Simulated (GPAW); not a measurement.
# Ta (Im-3m) in GPAW: a series of runs

One crystal, Ta, is run at these levels: PBEsol, PBEsol+D3, PBEsol+D3(BJ), PBEsol+D3(BJ)+ATM, PBEsol+D4; tasks: relaxation of cell and atoms.

Everything below comes from runs of GPAW 26.7.0. Logs are shortened: lines on timing, memory, paths and dates and some standing lists are left out, and cuts for length are marked. The log counts tension as positive stress, the text compression.

### Step 1. The structure

The structure is cubic, space group Im-3m (No. 229). The conventional cell has a = 3.303 Å, b = 3.303 Å, c = 3.303 Å, α = 90.00°, β = 90.00°, γ = 90.00°. Ta (site symmetry m-3m) has 8 Ta at 2.86 Å as nearest neighbours.

### Step 2. Relaxation of cell and atoms, PBEsol

Contents of run.py:

```python
from ase import Atoms
from ase.filters import FrechetCellFilter
from ase.io import write
from ase.optimize import BFGS
from gpaw import GPAW, PW, setup_paths

setup_paths.insert(0, '.')

atoms = Atoms(['Ta'],
              cell=[[-1.65128, 1.65128, 1.65128],
                    [1.65128, -1.65128, 1.65128],
                    [1.65128, 1.65128, -1.65128]],
              scaled_positions=[[0.0, 0.0, 0.0]],
              pbc=True)

calc = GPAW(mode=PW(600),
            xc='PBEsol',
            kpts={'size': (11, 11, 11), 'gamma': True},
            occupations={'name': 'fermi-dirac', 'width': 0.05},
            nbands=15,
            convergence={'density': 1e-05, 'forces': 0.0001},
            maxiter=150,
            txt='gpaw.txt')
atoms.calc = calc
opt = BFGS(FrechetCellFilter(atoms), trajectory='relax.traj', logfile='-')
done = opt.run(fmax=0.02, steps=60)
calc.write('gs.gpw')
write('result.traj', atoms)
print('Converged:', done)
print('Cell:', atoms.cell.cellpar().round(4))
print('Volume:', round(atoms.get_volume(), 4))
print(atoms.get_scaled_positions().round(5))
```

Potentials or basis: PAW data sets generated in the run's folder for this functional, pw.

Run with:

```bash
$ gpaw-setup -f PBEsol Ta
$ OMP_NUM_THREADS=1 python run.py
```

gpaw.txt:

```text
__  _  _
 | _ |_)|_||  |
 |__||  | ||/\| - 26.7.0

Input parameters:
  mode=PW(ecut=600.0),
  convergence={'density': 1e-05, 'forces': 0.0001},
  kpts=MonkhorstPack(size=(11, 11, 11), gamma=True),
  maxiter=150,
  nbands=15,
  occupations=Occupations(name='fermi-dirac', width=0.05),
  xc=XC(name='PBEsol')

Diagonalizing LCAO Hamiltonian
Converting LCAO to pw mode

       Ta

Atoms  # Å, Bohr magnetons
|   | symbol |        x |        y |        z |    initial magnetic moments |
|---|--------|----------|----------|----------|-----------------------------|
| 0 |     Ta | 0.000000 | 0.000000 | 0.000000 | ( 0.0000,  0.0000,  0.0000) |

Unit cell  # Å
| periodic |         x |         y |         z |  lengths |     angles |
|----------|-----------|-----------|-----------|----------|------------|
|      yes | -1.651280 |  1.651280 |  1.651280 | 2.860101 | 109.471221 |
|      yes |  1.651280 | -1.651280 |  1.651280 | 2.860101 | 109.471221 |
|      yes |  1.651280 |  1.651280 | -1.651280 | 2.860101 | 109.471221 |

Number of symmetries: 48
Symmetry operations  # r_c * U_cc + t_c -> r_c
|    | kind |            matrix            |
|----|------|------------------------------|
|  0 |  σ   |  1, 1, 1,  0, 0,-1,  0,-1, 0 |
|  1 |  C4  |  1, 1, 1,  0, 0,-1, -1, 0, 0 |
|  2 |  C2  |  1, 1, 1,  0,-1, 0,  0, 0,-1 |
|  3 |  S6  |  1, 1, 1,  0,-1, 0, -1, 0, 0 |
|  4 |  S6  |  1, 1, 1, -1, 0, 0,  0, 0,-1 |
|  5 |  C4  |  1, 1, 1, -1, 0, 0,  0,-1, 0 |
|  6 |  E   |  1, 0, 0,  0, 1, 0,  0, 0, 1 |
|  7 |  σ   |  1, 0, 0,  0, 1, 0, -1,-1,-1 |
|  8 |  σ   |  1, 0, 0,  0, 0, 1,  0, 1, 0 |
|  9 |  C3  |  1, 0, 0,  0, 0, 1, -1,-1,-1 |
| 10 |  C3  |  1, 0, 0, -1,-1,-1,  0, 1, 0 |
| 11 |  σ   |  1, 0, 0, -1,-1,-1,  0, 0, 1 |
| 12 |  σ   |  0, 1, 0,  1, 0, 0,  0, 0, 1 |
| 13 |  C2  |  0, 1, 0,  1, 0, 0, -1,-1,-1 |
| 14 |  C3  |  0, 1, 0,  0, 0, 1,  1, 0, 0 |
| 15 |  S4  |  0, 1, 0,  0, 0, 1, -1,-1,-1 |
| 16 |  S4  |  0, 1, 0, -1,-1,-1,  1, 0, 0 |
[... 17 lines left out ...]
| 34 |  σ   |  0,-1, 0, -1, 0, 0,  1, 1, 1 |
| 35 |  C2  |  0,-1, 0, -1, 0, 0,  0, 0,-1 |
| 36 |  C2  | -1, 0, 0,  1, 1, 1,  0, 0,-1 |
| 37 |  S6  | -1, 0, 0,  1, 1, 1,  0,-1, 0 |
| 38 |  S6  | -1, 0, 0,  0, 0,-1,  1, 1, 1 |
| 39 |  C2  | -1, 0, 0,  0, 0,-1,  0,-1, 0 |
| 40 |  C2  | -1, 0, 0,  0,-1, 0,  1, 1, 1 |
| 41 |  i   | -1, 0, 0,  0,-1, 0,  0, 0,-1 |
| 42 |  S4  | -1,-1,-1,  1, 0, 0,  0, 1, 0 |
| 43 |  C3  | -1,-1,-1,  1, 0, 0,  0, 0, 1 |
| 44 |  C3  | -1,-1,-1,  0, 1, 0,  1, 0, 0 |
| 45 |  σ   | -1,-1,-1,  0, 1, 0,  0, 0, 1 |
| 46 |  S4  | -1,-1,-1,  0, 0, 1,  1, 0, 0 |
| 47 |  C2  | -1,-1,-1,  0, 0, 1,  0, 1, 0 |

BZ-sampling:
  Number of BZ points: 1331
  Number of IBZ points: 56

  Monkhorst-Pack size: [11, 11, 11]
  Monkhorst-Pack shift: [0, 0, 0]

K-points  # in reciprocal-cell coordinates
|     |                                coordinates |     weight |
|-----|--------------------------------------------|------------|
|   0 | (  0.00000000,   0.00000000,   0.00000000) | 0.00075131 |
|   1 | (  0.09090909,   0.00000000,   0.00000000) | 0.00901578 |
|   2 | (  0.09090909,   0.09090909,  -0.09090909) | 0.00450789 |
|   3 | (  0.18181818,   0.00000000,  -0.09090909) | 0.01803156 |
|   4 | (  0.18181818,   0.00000000,   0.00000000) | 0.00901578 |
|   5 | (  0.18181818,   0.09090909,  -0.09090909) | 0.01803156 |
|   6 | (  0.18181818,   0.18181818,  -0.18181818) | 0.00450789 |
|   7 | (  0.27272727,  -0.09090909,  -0.09090909) | 0.00601052 |
|   8 | (  0.27272727,   0.00000000,  -0.09090909) | 0.03606311 |
|   9 | (  0.27272727,   0.00000000,   0.00000000) | 0.00901578 |
| ... |                                            |            |
|  55 | (  0.45454545,   0.45454545,   0.45454545) | 0.00601052 |

Plane wave coefficients: 615
Cutoff: 600.0 eV

Spin-components: 1 (collinear spins)
Bands:           15
Projectors:      6
Spin-degeneracy: 2
Datatype:        complex128

Parallelization:
  kpt:    1
  domain: 1
  band:   1

Density:
  Valence electrons: 13.0
  Components: 1
  Grid points: [18 18 18]
  Charge: 0.0  # |e|

Potential:
  Grid points: [18 18 18]

species:
  Ta:
    name:    Tantalum
    Z:       73.0
    valence: 13
    core:    60
    charge:  0.0  # [|e|]
    compensation charges:
      type: gauss
      rc: 0.42  # [Å]
      lmax: 2
    cutoffs:
      filter: 2.36  # [Å]
      core: 3.45  # [Å]
    projectors
    | kind |    occ | energy [eV] | rcut [Å] |
    |------|--------|-------------|----------|
    |   5s |  2.000 |     -72.818 |    1.365 |
[... 123 lines left out ...]
|      yes |  1.640607 | -1.640607 |  1.640607 | 2.841615 | 109.471221 |
|      yes |  1.640607 |  1.640607 | -1.640607 | 2.841615 | 109.471221 |

Number of symmetries: 48
Symmetry operations  # r_c * U_cc + t_c -> r_c
|    | kind |            matrix            |
|----|------|------------------------------|
|  0 |  σ   |  1, 1, 1,  0, 0,-1,  0,-1, 0 |
|  1 |  C4  |  1, 1, 1,  0, 0,-1, -1, 0, 0 |
|  2 |  C2  |  1, 1, 1,  0,-1, 0,  0, 0,-1 |
|  3 |  S6  |  1, 1, 1,  0,-1, 0, -1, 0, 0 |
|  4 |  S6  |  1, 1, 1, -1, 0, 0,  0, 0,-1 |
|  5 |  C4  |  1, 1, 1, -1, 0, 0,  0,-1, 0 |
|  6 |  E   |  1, 0, 0,  0, 1, 0,  0, 0, 1 |
|  7 |  σ   |  1, 0, 0,  0, 1, 0, -1,-1,-1 |
|  8 |  σ   |  1, 0, 0,  0, 0, 1,  0, 1, 0 |
|  9 |  C3  |  1, 0, 0,  0, 0, 1, -1,-1,-1 |
| 10 |  C3  |  1, 0, 0, -1,-1,-1,  0, 1, 0 |
| 11 |  σ   |  1, 0, 0, -1,-1,-1,  0, 0, 1 |
| 12 |  σ   |  0, 1, 0,  1, 0, 0,  0, 0, 1 |
| 13 |  C2  |  0, 1, 0,  1, 0, 0, -1,-1,-1 |
| 14 |  C3  |  0, 1, 0,  0, 0, 1,  1, 0, 0 |
| 15 |  S4  |  0, 1, 0,  0, 0, 1, -1,-1,-1 |
| 16 |  S4  |  0, 1, 0, -1,-1,-1,  1, 0, 0 |
[... 17 lines left out ...]
| 34 |  σ   |  0,-1, 0, -1, 0, 0,  1, 1, 1 |
| 35 |  C2  |  0,-1, 0, -1, 0, 0,  0, 0,-1 |
| 36 |  C2  | -1, 0, 0,  1, 1, 1,  0, 0,-1 |
| 37 |  S6  | -1, 0, 0,  1, 1, 1,  0,-1, 0 |
| 38 |  S6  | -1, 0, 0,  0, 0,-1,  1, 1, 1 |
| 39 |  C2  | -1, 0, 0,  0, 0,-1,  0,-1, 0 |
| 40 |  C2  | -1, 0, 0,  0,-1, 0,  1, 1, 1 |
| 41 |  i   | -1, 0, 0,  0,-1, 0,  0, 0,-1 |
| 42 |  S4  | -1,-1,-1,  1, 0, 0,  0, 1, 0 |
| 43 |  C3  | -1,-1,-1,  1, 0, 0,  0, 0, 1 |
| 44 |  C3  | -1,-1,-1,  0, 1, 0,  1, 0, 0 |
| 45 |  σ   | -1,-1,-1,  0, 1, 0,  0, 0, 1 |
| 46 |  S4  | -1,-1,-1,  0, 0, 1,  1, 0, 0 |
| 47 |  C2  | -1,-1,-1,  0, 0, 1,  0, 1, 0 |

BZ-sampling:
  Number of BZ points: 1331
  Number of IBZ points: 56

  Monkhorst-Pack size: [11, 11, 11]
  Monkhorst-Pack shift: [0, 0, 0]

K-points  # in reciprocal-cell coordinates
|     |                                coordinates |     weight |
|-----|--------------------------------------------|------------|
|   0 | (  0.00000000,   0.00000000,   0.00000000) | 0.00075131 |
|   1 | (  0.09090909,   0.00000000,   0.00000000) | 0.00901578 |
|   2 | (  0.09090909,   0.09090909,  -0.09090909) | 0.00450789 |
|   3 | (  0.18181818,   0.00000000,  -0.09090909) | 0.01803156 |
|   4 | (  0.18181818,   0.00000000,   0.00000000) | 0.00901578 |
|   5 | (  0.18181818,   0.09090909,  -0.09090909) | 0.01803156 |
|   6 | (  0.18181818,   0.18181818,  -0.18181818) | 0.00450789 |
|   7 | (  0.27272727,  -0.09090909,  -0.09090909) | 0.00601052 |
|   8 | (  0.27272727,   0.00000000,  -0.09090909) | 0.03606311 |
|   9 | (  0.27272727,   0.00000000,   0.00000000) | 0.00901578 |
| ... |                                            |            |
|  55 | (  0.45454545,   0.45454545,   0.45454545) | 0.00601052 |

Plane wave coefficients: 603
Cutoff: 600.0 eV

Spin-components: 1 (collinear spins)
Bands:           15
Projectors:      6
Spin-degeneracy: 2
Datatype:        complex128

Parallelization:
  kpt:    1
  domain: 1
  band:   1

Density:
  Valence electrons: 13.0
  Components: 1
  Grid points: [18 18 18]
  Charge: 0.0  # |e|

Potential:
  Grid points: [18 18 18]

species:
  Ta:
    name:    Tantalum
    Z:       73.0
    valence: 13
    core:    60
    charge:  0.0  # [|e|]
    compensation charges:
      type: gauss
      rc: 0.42  # [Å]
      lmax: 2
    cutoffs:
      filter: 2.36  # [Å]
      core: 3.45  # [Å]
    projectors
    | kind |    occ | energy [eV] | rcut [Å] |
    |------|--------|-------------|----------|
    |   5s |  2.000 |     -72.818 |    1.365 |
    |   6s |  2.000 |      -5.457 |    1.365 |
    |   5p |  6.000 |     -39.444 |    1.349 |
    |   6p |  0.000 |      -1.369 |    1.349 |
    |   5d |  3.000 |      -3.632 |    1.307 |
    |    d |        |      23.579 |    1.307 |

    Using partial waves for Ta as LCAO basis

Reference energy: -424046.140309  # eV

eigensolver:
  PPCG
  Converge bands: occupied
  niter=2

density mixing:
  MSR1-Mixer
  Pratt-step length: 0.05
  Maximum mixing coefficient: 0.75
  Old densities: 10
  SVD Regularization: 0.005
  Good broyden scale: 1.0
  Trust region scale: 1.0
  Backstep threshold: 4.0
  History deletion threshold: 6.0
  Fourier metric: weight=20.0, sigma=0.015

occupation numbers:
  Fermi-Dirac:
    width: 0.0500  # eV

poisson solver:
  ecut: 4800.0  # eV

xc functional:
  name: PBEsol with 2 nearest neighbor stencil

convergence criteria:
- Maximum integral of absolute [dens]ity change: 1e-05 electrons / valence electron
- Maximum change in the atomic [forces] across last 2 cycles: 0.0001 eV/Ang OR
Maximum error relative to the maximum force is below inf
- Maximum [total energy] change in last 3 cyles: 0.0005 eV / valence electron
- Maximum integral of absolute [eigenst]ate change: 4e-08 eV^2 / valence electron
maximum number of iterations: 150

SCF iterations
|iter     | |      energy | eigst |  dens |force |
|---------|-|-------------|-------|-------|------|
|iter:   1| |  -10.609589 | -1.43 |       |      |
|iter:   2| |  -10.608330 | -4.67 | -2.08 |      |
|iter:   3| |  -10.602613 | -3.52 | -2.12 |      |
|iter:   4| |  -10.602845c| -5.14 | -3.03 |      |
|iter:   5| |  -10.602962c| -6.43 | -3.33 |      |
|iter:   6| |  -10.602962c| -8.07c| -4.59 |      |
|iter:   7| |  -10.602962c| -8.09c| -4.95 |      |
|iter:   8| |  -10.602962c| -9.88c| -6.40c|      |
|iter:   9| |  -10.602962c|-10.85c| -6.82c|-25.80c|

Converged in 9 steps
Energy contributions relative to reference atoms: (reference = -424046.140309)

Energy contributions:
  Kinetic:           7.688274
  Coulomb:          -7.927724
  Zero:             -0.267337
  External:          0.000000
  Xc:              -10.092629
  Entropy:          -0.007092
  Spinorbit:         0.000000
  ----------------------------
  Free energy:     -10.606508
  Extrapolated:    -10.602962

dipole moment: (-5.899573, -5.899573, -5.899573)  # |e|*Ang

Fermi level: 11.922
Eigenvalues  # (at kpt = [0.000, 0.000, 0.000])
| band index |      eig [eV] | occ [0-2] |
|------------|---------------|-----------|
|          0 |       -54.948 |     2.000 |
|          1 |       -21.065 |     2.000 |
|          2 |       -21.065 |     2.000 |
|          3 |       -21.065 |     2.000 |
|          4 |         3.981 |     2.000 |
|          5 |        12.650 |     0.000 |
|          6 |        12.650 |     0.000 |
|          7 |        12.650 |     0.000 |
|          8 |        15.956 |     0.000 |
|          9 |        15.956 |     0.000 |
|         10 |        26.894 |     0.000 |
|         11 |        26.894 |     0.000 |
|         12 |        26.894 |     0.000 |
|        ... |               |           |
|         14 |        38.257 |     0.000 |

No gap
No difference between direct/indirect transitions

Stress tensor  # eV/Ang^3
|        x |         y |         z |
|----------|-----------|-----------|
| 0.000659 |  0.000000 |  0.000000 |
| 0.000000 |  0.000659 | -0.000000 |
| 0.000000 | -0.000000 |  0.000659 |

Forces  # eV/Ang
|       x |       y |       z |
|---------|---------|---------|
| 0.00000 | 0.00000 | 0.00000 |  # Ta   0

# Writing to gs.gpw (mode='')
```

Run time: 35 s. Hardware: 1 thread of Intel Xeon Platinum 8488C (Sapphire Rapids), shared host; peak memory 0.15 GiB.

What came out:

```
Free energy                            : -10.6065 eV
Relaxed volume                         : 17.66 Å³/atom
Relaxed cell                           : a = 2.842 Å, b = 2.842 Å, c = 2.842 Å, α = 109.47°, β = 109.47°, γ = 109.47°
Space group after relaxing (to 0.05 Å) : Im-3m (No. 229)
Energy gained by relaxing              : 5.0 meV/atom
Ionic steps                            : 2
Pressure after relaxing                : -0.1 GPa
Band gap on the k mesh                 : none (metal or under the smearing width)
```

Step by step:
| step | energy change (eV) | largest force (eV/Å) | pressure (GPa) | volume (Å³) |
| --- | --- | --- | --- | --- |
| 1 | 0.0000 | 0.0000 | -4.04 | 18.01 |
| 2 | -0.0050 | 0.0000 | -0.11 | 17.66 |

Final structure:
```
Ta
1.0
    -1.64061    1.64061    1.64061
     1.64061   -1.64061    1.64061
     1.64061    1.64061   -1.64061
Ta
1
Direct
  0.00000 0.00000 0.00000
```

Levels at points of the mesh, in eV from the Fermi level:
| k point | band 4 | band 5 | band 6 | band 7 | band 8 | band 9 |
| --- | --- | --- | --- | --- | --- | --- |
| (0.00, 0.00, 0.00) | -32.99 | -7.94 | 0.73 | 0.73 | 0.73 | 4.03 |

Caveat: the real-space grid changes only in steps as the cell moves. The run has no spin-orbit coupling, so splittings on Ta are missing.

### Step 3. Relaxation of cell and atoms, PBEsol+D3

Changes to run.py since step 2:

```diff
@@ -1,2 +1,3 @@
 from ase import Atoms
+from ase.calculators.mixing import SumCalculator
 from ase.filters import FrechetCellFilter
@@ -4,2 +5,3 @@
 from ase.optimize import BFGS
+from dftd3.ase import DFTD3
 from gpaw import GPAW, PW, setup_paths
@@ -23,3 +25,3 @@
             txt='gpaw.txt')
-atoms.calc = calc
+atoms.calc = SumCalculator([calc, DFTD3(method='pbesol', damping='d3zero')])
 opt = BFGS(FrechetCellFilter(atoms), trajectory='relax.traj', logfile='-')
```

Potentials or basis: PAW data sets generated in the run's folder for this functional, pw.

Run with:

```bash
$ gpaw-setup -f PBEsol Ta
$ OMP_NUM_THREADS=1 python run.py
```

Run time: 26 s. Hardware: 1 thread of Intel Xeon Platinum 8488C (Sapphire Rapids), shared host; peak memory 0.16 GiB.

The run converged. Its results:

```
Free energy                            : -11.1022 eV
Relaxed volume                         : 17.19 Å³/atom
Relaxed cell                           : a = 2.816 Å, b = 2.816 Å, c = 2.816 Å, α = 109.47°, β = 109.47°, γ = 109.47°
Space group after relaxing (to 0.05 Å) : Im-3m (No. 229)
Energy gained by relaxing              : 27.3 meV/atom
Ionic steps                            : 2
Pressure after relaxing                : -0.1 GPa
Band gap on the k mesh                 : none (metal or under the smearing width)
Dispersion energy per atom             : -0.504 eV
```

Step by step:
```
step  energy change (eV)  largest force (eV/Å)  pressure (GPa)  volume (Å³)
   1              0.0000                0.0000           -9.73        18.01
   2             -0.0273                0.0000           -0.10        17.19
```

Final structure:
```
Ta
1.0
    -1.62567    1.62567    1.62567
     1.62567   -1.62567    1.62567
     1.62567    1.62567   -1.62567
Ta
1
Direct
  0.00000 0.00000 0.00000
```

Levels at points of the mesh, in eV from the Fermi level:
```csv
k point,band 4,band 5,band 6,band 7,band 8,band 9
"(0.00, 0.00, 0.00)",-32.88,-8.04,0.73,0.73,0.73,4.13
```

Caveat: the real-space grid changes only in steps as the cell moves; pairwise dispersion overbinds metals, which lowers pressure and volume. Spin-orbit coupling is left out, which matters for the levels of Ta.

[end of part 1 of 2]
